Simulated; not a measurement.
**Ti3C2 (P6_3/mmc), a vibration from a frozen displacement**

These are results of DFT PBEsol, scalar-relativistic, plane waves, PAW, not measurements. The runs took a 420 eV cutoff, a Γ-centred 18×18×4 mesh and Gaussian smearing (0.15 eV). No spin polarisation. Energies are free energies at this smearing, counted from the undisturbed cell; pressure is positive in compression.

The starting cell (relaxed at this level; it needn't be the usual structure):

```xyz
10
Lattice="3.0421 0.0000 0.0000 -1.5210 2.6345 0.0000 0.0000 0.0000 14.9846" Properties=species:S:1:pos:R:3 pbc="T T T"
Ti    0.0000    1.7564   12.6439
Ti    1.5210    0.8782    5.1516
Ti    1.5210    0.8782    2.3407
Ti    0.0000    1.7564    9.8331
Ti    0.0000    0.0000    0.0000
Ti    0.0000    0.0000    7.4923
C     1.5210    0.8782   13.7017
C     0.0000    1.7564    6.2094
C     1.5210    0.8782    8.7753
C     0.0000    1.7564    1.2830
```

Every C atom is moved by x along the Cartesian unit vector (-0.500, -0.866, 0.000); the cell and all other atoms stay fixed. The cell's volume is 120.09 Å³; the moved atoms weigh 48.044 u together and the others 287.202 u.

```
  x (Å)  ΔE (meV/cell) total force on the moved atoms along the move (eV/Å) pressure (GPa)
-0.2000        1267.03                                               12.5950          4.0118
-0.1000         318.11                                                6.3536          1.0059
 0.0000           0.00                                                0.0000         -0.0011
 0.0500          79.61                                               -3.1833          0.2509
 0.1500         714.51                                               -9.4966          2.2614
```

What frequency belongs to this motion?

The force constant is k = −dF/dx = 63.622 eV/Å², from the parabola through x = -0.1000, 0 and 0.0500. In every cell the moved atoms swing against the rest, so the mass is μ = m₁m₂/(m₁ + m₂) = 41.159 u, and ν̃ = 521.5 cm⁻¹ × √(|k|/μ) = 648 cm⁻¹. The pattern needn't be a normal mode: ν̃² is then a weighted mean of the squared nonzero frequencies at the zone centre of this cell, so it lies between the lowest and the highest of them.

How far does the harmonic law reach?

At x = -0.200 Å, kx²/2 = 1272.44 meV against the computed 1267.03 meV (-0.4 %): the well is still close to harmonic there.

In a metal these slopes depend on the k mesh and the smearing.

Time and hardware: 5 of the runs behind this (PBEsol single point; inputs of 10 atoms) needed 24 to 98 s of wall time each (median 80 s), on 2 threads of Arm Neoverse V2 or Intel Xeon Platinum 8488C (Sapphire Rapids). Launch command: `dft run input.yaml --threads 2 --pin off --max-ram 5120MiB --backend cpu --events-out ev --progress --plain --runs-dir out`. The hosts were shared with other jobs. The program was a development build.
